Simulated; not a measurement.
## LaP: the effect of functional

Crystal: LaP.

```
La P
1.0
     0.00000    2.99228    2.99228
     2.99228    0.00000    2.99228
     2.99228    2.99228    0.00000
La P
1 1
Cartesian
  0.0000 0.0000 0.0000
  2.9923 2.9923 2.9923
```

The cell isn't the ideal one: volume scaled by 0.98.

Alike in all runs:

* Program: an electronic-structure code
* Task: single point
* Potentials or basis: all-electron LAPW, scalar-relativistic
* Basis error allowed: 0.001 eV/atom
* k mesh: 8 × 8 × 8
* Occupations: fermi-dirac, width 0.05 eV
* Spin: no spin polarisation

```tsv
functional	cutoff	pressure (GPa)
LDA	153 eV (chosen from the basis error)	-1.8
PBEsol	154 eV (chosen from the basis error)	?
r2SCAN	154 eV (chosen from the basis error)	3.6
```

Problem. What does the run with functional PBEsol give?

Solution. Pressure -0.2 GPa.

Wall times with 2 atoms in the input: LDA single point, 2.5 s; PBEsol single point, 2.5 s; r2SCAN single point, 4 s. They ran on 2 threads of AMD EPYC 7R43 (Zen 3). This isn't a like-for-like benchmark. The hosts were shared, and the program was a development build.
